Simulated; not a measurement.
Straining ScPd₃

Level of theory: DFT r2SCAN, scalar-relativistic, plane waves, PAW. (500 eV cutoff, 14×14×14 k-mesh, Gaussian smearing of 0.10 eV, no spin polarisation)

Starting point, cell and atoms relaxed:

```
Sc Pd
1.0
     3.97410    0.00000    0.00000
     0.00000    3.97410    0.00000
     0.00000    0.00000    3.97410
Sc Pd
1 3
Direct
  0.00000 0.00000 0.00000
  0.00000 0.50000 0.50000
  0.50000 0.00000 0.50000
  0.50000 0.50000 0.00000
```

Deformation: all cell vectors scaled alike, the atoms relaxed, all within the symmetry that the strain leaves. Energies are extrapolated to zero smearing.

```tsv
strain (%)	ΔE (meV/atom)	a (Å)	b (Å)	c (Å)
-6.0	320.0	3.736	3.736	3.736
-4.0	130.5	3.815	3.815	3.815
-2.0	29.9	3.895	3.895	3.895
+0.0	0.0	3.974	3.974	3.974
+2.0	26.2	4.054	4.054	4.054
+4.0	96.4	4.133	4.133	4.133
+6.0	201.1	4.213	4.213	4.213
```

Problem. What stiffness (1/V) d²E/dε² at zero strain does a cubic fit over all points give?

Solution. A cubic fit gives (1/V) d²E/dε² = 1481 GPa at zero strain (nine times the bulk modulus at fixed shape).

Cost: 7 runs of about 4.2 core-minutes in all, on Arm Neoverse V1 (shared hosts).